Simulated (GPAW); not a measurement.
The system is Mo.

```
Mo
1.0
    -1.58381    1.58381    1.58381
     1.58381   -1.58381    1.58381
     1.58381    1.58381   -1.58381
Mo
1
Direct
  0.00000 0.00000 0.00000
```

```yaml
Program: GPAW 26.7.0
Task: relaxation of cell and atoms
Functional: r2SCAN
Potentials_or_basis: GPAW PAW data sets (gpaw-data 1.2.1)
Cutoff: 600 eV
Basis: pw
k_mesh: 12 × 12 × 12
Occupations: fermi-dirac, width 0.05 eV
Spin: no spin polarisation
```

At the start: pressure -3.6 GPa; volume 15.89 Å³/atom.

Question: How do energy, volume and symmetry change on relaxing?

Answer: Over 3 steps the energy falls by 2.4 meV/atom and the volume is 15.68 Å³/atom (-1.4 %); space group Im-3m (No. 229, to 0.05 Å).

The path:
```tsv
step	energy change (eV)	largest force (eV/Å)	pressure (GPa)	volume (Å³)
1	0.0000	0.0000	-3.60	15.89
2	-0.0023	0.0000	0.45	15.65
3	-0.0024	0.0000	-0.01	15.68
```

Final structure:
```
CELL_PARAMETERS angstrom
-1.57663 1.57663 1.57663
1.57663 -1.57663 1.57663
1.57663 1.57663 -1.57663
ATOMIC_POSITIONS crystal
Mo 0.00000 0.00000 0.00000
```

Caveat: the real-space grid changes only in steps as the cell moves; the PAW data sets were made with another functional, which shifts forces and pressure a little.

Timing: the r2SCAN cell relaxation behind this took 77 s of wall time on one thread of Arm Neoverse V2. The host was shared, so the time is rough.
